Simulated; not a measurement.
MnAs: the effect of target pressure

The system is MnAs.

```xyz
4
Lattice="3.7100 0.0000 0.0000 -1.8550 3.2130 0.0000 0.0000 0.0000 5.6910" Properties=species:S:1:pos:R:3 pbc="T T T"
As    1.8550    1.0710    4.2683
As    0.0000    2.1420    1.4227
Mn    0.0000    0.0000    2.8455
Mn    0.0000    0.0000    0.0000
```

Alike in all runs:

- Program: an electronic-structure code
- Task: relaxation of cell and atoms
- Functional: PBEsol
- Potentials or basis: built-in PAW
- Cutoff: 420 eV (not typed: the program's choice for these potentials)
- k mesh: 8 × 8 × 5
- Occupations: fermi-dirac, width 0.05 eV
- Spin: collinear spin, ferromagnetic start
- Starting moments: [0.0, 0.0, 4.0, 4.0] μB

Each run relaxes the cell or the atoms first.

```tsv
target pressure	relaxed volume (Å³/atom)	moment (μB)
0 GPa	14.73	4.84
2 GPa	?	?
5 GPa	14.08	4.38
10 GPa	13.59	4.01
```

Problem. What does the run with target pressure 2 GPa give?

Solution. Relaxed volume 14.43 Å³/atom; moment 4.62 μB.

Worked out: A straight line through the other rows of the relaxed volume, of slope -0.114 Å³/atom per GPa, gives 14.48 Å³/atom, against the run's 14.43. A straight line through the other rows of the moment, of slope -0.083 μB per GPa, gives 4.66 μB, against the run's 4.62.

Caveats: the plane-wave basis is chosen anew once the cell has moved, so the energies of steps on either side of that aren't comparable; only a ferromagnetic start was run, and an antiferromagnetic order may lie lower in energy; the PAW data sets come from PBE, with cores solved anew for the run's functional, which leaves a small shift of forces and pressure; the volume moved by over 15 % (some runs).

Timing: 4 timed runs behind this (PBEsol cell relaxation; inputs of 4 atoms) needed 32 to 39 s of wall time each, on 2 threads of Intel Xeon Platinum 8488C (Sapphire Rapids). Launch command: `dft run input.yaml --threads 2 --pin off --max-ram 5632MiB --backend cpu --events-out ev --progress --plain --runs-dir out`. The hosts were shared, so the times are rough. The program was a development build.
